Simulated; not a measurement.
Runs of the program on CsFe2As2. It takes space group I4/mmm (No. 139, tetragonal). Conventional cell: a = 3.672 Å, b = 3.672 Å, c = 16.013 Å, α = 90.00°, β = 90.00°, γ = 90.00°. Cs (site symmetry 4/mmm) has 8 As at 3.60 Å and 4 Cs at 3.67 Å as nearest neighbours. Around As (site symmetry 4mm) lie 4 Fe at 2.38 Å. Fe (site symmetry -4m2) is surrounded by 4 As at 2.38 Å and 4 Fe at 2.60 Å. The cell is a database's computed one.

| spin | k mesh | gap on the mesh (eV) | pressure (GPa) | moment (μB) | largest force (eV/Å) |
| --- | --- | --- | --- | --- | --- |
| collinear, ferromagnetic start | 10 × 10 × 10 | none | -0.1 | 2.11 | 0.50 |
| non-collinear, random start | 7 × 7 × 7 | none | -0.1 | 2.09 | (a) |
| collinear, ferrimagnetic start | 10 × 10 × 10 | none | -0.1 | 2.11 | 0.50 |
| off | 10 × 10 × 10 | none | -1.3 | - | 1.10 |

Alike in all rows: task single point; level PBE; potentials or basis built-in PAW; cell as given; cutoff (eV) 420; smearing fermi-dirac 0.05 eV.

Question: Fill in the values left out.

Answer: (a) 0.52.

Caveats: the starting moments weren't kept (some runs); forces of over 1 eV/Å show positions far from the minimum, so gaps and moduli don't describe the material at rest (some runs).

A k mesh can miss the band edges, and the runs leave out spin-orbit coupling on As, Cs.

A gap of «none» marks a metal or a gap under the smearing width.

Cost: 4 timed runs behind this (PBE single point; inputs of 5 atoms) took 22 s to 2.7 min of wall time each, on 2 threads of Arm Neoverse V2. Launch command: `dft run input.yaml --threads 2 --pin off --max-ram 5632MiB --backend cpu --events-out ev --progress --plain --runs-dir out`. The hosts were shared, so the times are rough. The program was a development build.
